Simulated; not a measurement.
Crystal: Ta2O5.

```xyz
7
Lattice="3.6770 0.0000 0.0000 0.0000 3.8970 0.0000 0.0000 0.0000 6.2170" Properties=species:S:1:pos:R:3 pbc="T T T"
Ta    0.0000    0.0000    0.0000
Ta    1.8385    0.0000    3.1085
O     0.0000    1.9485    0.0000
O     1.8385    0.0000    0.0000
O     1.8385    1.9485    3.1085
O     0.0000    0.0000    4.2338
O     0.0000    0.0000    1.9832
```

Base run:

- Program: an electronic-structure code
- Functional: PBE
- Potentials or basis: built-in PAW
- Cutoff: 350 eV
- Density cutoff: 1400 eV
- k mesh: 7 × 7 × 5
- Occupations: fermi-dirac, width 0.05 eV
- Spin: no spin polarisation

Its results: band gap on the k mesh 0.36 eV, indirect (least direct gap 0.54 eV); pressure 8.5 GPa; largest force 0.846 eV/Å.

Problem. The run is repeated on the same cell with these changes: functional from PBE to PBEsol; cutoff from 350 eV to 420 eV (not typed: the program's choice for these potentials); hubbard terms from none to Ta d U = 6.2 eV; hubbard projectors from none to ortho-atomic (the default). What comes out?

Solution. Band gap on the k mesh 0.94 eV, indirect (least direct gap 1.61 eV); pressure 5.8 GPa; largest force 0.931 eV/Å.

Several settings changed at once, so the effect can't be laid on one alone.

Caveats: spin-orbit coupling is left out, which moves the levels of the heavy elements; odd divisions of the mesh miss points on the zone boundary, where band edges often lie, so the gap on the mesh can be too wide (some runs); the pressure holds a Pulay correction of +6.7 GPa for the finite cutoff (some runs); the cutoff lies under the one recommended for these potentials (some runs); the k mesh misses the band edges, so the gap on the mesh is wider than the one along the path (some runs); the PAW data sets come from PBE, with cores solved anew for the run's functional, which leaves a small shift of forces and pressure (some runs).

Wall time of the runs with 7 atoms in the input: PBE single point, 1.8 s; PBEsol+U band structure, 6.9 s. They ran on 4 threads of Arm Neoverse V2. Launch command: `dft run input.yaml --threads 4 --pin off --max-ram 11264MiB --backend cpu --events-out ev --progress --plain --runs-dir out`. This isn't a like-for-like benchmark. The hosts were shared with other jobs. The program was a development build.
